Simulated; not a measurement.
**SnSb (Fm-3m): elasticity against pressure**

```
Sn Sb
1.0
     0.00000    3.04444    3.04444
     3.04444    0.00000    3.04444
     3.04444    3.04444    0.00000
Sn Sb
1 1
Cartesian
  0.0000 0.0000 0.0000
  3.0444 3.0444 3.0444
```

This is the zero-pressure cell. At each pressure cell and atoms are relaxed in this structure, and the constants are slopes of the stress at strains of ±0.005 with relaxed ions (the coefficients that govern stability under load). Level: PBEsol, PAW on the program's default frozen-core files (fitted under PBE), scalar-relativistic; k mesh 14×14×14, strains of ±0.005, Fermi-Dirac smearing of 0.100 eV, cutoff 420 eV. P is the pressure of the relaxed cell, less that of this one.

```
P (GPa)    V/V₀  C11 (GPa)  C12 (GPa)  C44 (GPa)
   0.00  1.0000      138.0       19.2       16.0
   1.00  0.9837      149.1       20.9       16.1
   2.03       ?          ?          ?          ?
   4.01  0.9426      181.2       26.0       16.1
   7.03  0.9095      211.8       30.8       15.9
  10.01  0.8821      240.7       35.2       15.5
  15.00  0.8442      287.8       43.0       14.5
```

Q: Does the bulk modulus from the constants agree with the pressure-volume curve?

A: A third-order Birch-Murnaghan fit to the volumes shown (F against f, f = [(V₀/V)^(2/3) − 1]/2) gives B₀ = 58.9 GPa and B′ = 4.8. Its −V dP/dV stands beside (C11 + 2C12)/3:

```csv
P (GPa),from P(V),from the constants
0.00,58.9,58.8
1.00,63.7,63.7
4.01,77.6,77.7
7.03,91.0,91.2
10.01,103.9,103.7
15.00,125.1,124.6
```

Q: What are the pressure derivatives at zero pressure?

A: Slopes at V₀ of quadratic fits in −ln(V/V₀) through the first four rows shown, divided by B₀: dC11/dP = 11.1, dC12/dP = 1.8, dC44/dP = 0.1. The mean slopes up to 4.0 GPa are 10.8, 1.7, 0.0; curvature and scatter of the constants part the two. The combination (dC11/dP + 2 dC12/dP)/3 = 4.9 stands against B′.

Q: Fill the row at 2.03 GPa.

A: Cubic fits in −ln(V/V₀) through all rows shown give C11 = 160.3, C12 = 22.7, C44 = 16.1 GPa. Computed: V/V₀ = 0.9686, C11 (GPa) = 160.2, C12 (GPa) = 22.7, C44 (GPa) = 16.1.

Q: Does a shear stiffness soften?

A: C44 goes from 16.0 to 14.5 GPa, through a maximum of 16.1 near 4 GPa; (C11 − C12)/2 goes from 59.4 to 122.4 GPa. C44 softens under pressure, though the lattice stays mechanically stable over this range.

Keep in mind: no other phase was computed; many crystals of this kind change structure within this range, and rows or crossings beyond such a change describe a metastable lattice; frozen-core PAW files fitted under PBE, their cores solved anew for the functional of the run; responses of metals move with mesh and smearing; the softest shear constant rests on one k mesh, and a soft shear can herald a distortion on cooling; phonons weren't checked at these pressures.

Wall times with 2 atoms in the input: PBEsol relaxation (7 runs), 16 to 22 s each; PBEsol elastic-constant run (7 runs), 57 to 65 s each. They ran on one thread of Arm Neoverse V2. Launch command: `dft run input.yaml --threads 1 --pin off --max-ram 3072MiB --backend cpu --events-out ev --progress --plain --runs-dir out`. This isn't a like-for-like benchmark. The hosts were shared, so the times are rough. The program was a development build.
